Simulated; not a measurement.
**Al₃Pd₂: stable or not**

It was relaxed at this level from a Materials Project cell.

The calculation used DFT PBE, scalar-relativistic, plane waves, PAW. The final run on the 5-atom cell used 420 eV, a Γ-centred 12×12×8 mesh, 0.10 eV smearing and no spin polarisation.

```
CELL_PARAMETERS angstrom
4.24811 0.00000 0.00000
-2.12405 3.67897 0.00000
0.00000 0.00000 5.20176
ATOMIC_POSITIONS crystal
Al 0.00000 0.00000 0.00000
Al 0.33333 0.66667 0.64536
Al 0.66667 0.33333 0.35464
Pd 0.33333 0.66667 0.15756
Pd 0.66667 0.33333 0.84244
```

The zero of energy is the elements' standard structures at the same level; no fitted shifts are applied.

**Question.** These tests were run: energy against the elements; random kick, then relaxation without symmetry; phonons on a 2×2×1 q mesh. What do they show?

**Answer.**

```
                                         test                         result
                  energy against the elements                  −0.76 eV/atom
random kick, then relaxation without symmetry                        returns
                    phonons on a 2×2×1 q mesh  no imaginary mode on the mesh
```

It fails none of these tests. Competing phases weren't compared here.

The kick test ran on a coarse mesh. The run for the phonons used a 12×12×8 k mesh and Fermi–Dirac smearing of 0.15 eV.

Wall times, where recorded: PBE single point (2 runs, 5 atoms), 2.7 to 11 s each; PBE cell relaxation (5 atoms), 72 s; PBE phonon run, 18 min. They ran on one thread of Arm Neoverse V1. The times give a sense of scale, and aren't a controlled comparison. The hosts were shared, so the times are rough. The program was a development build.
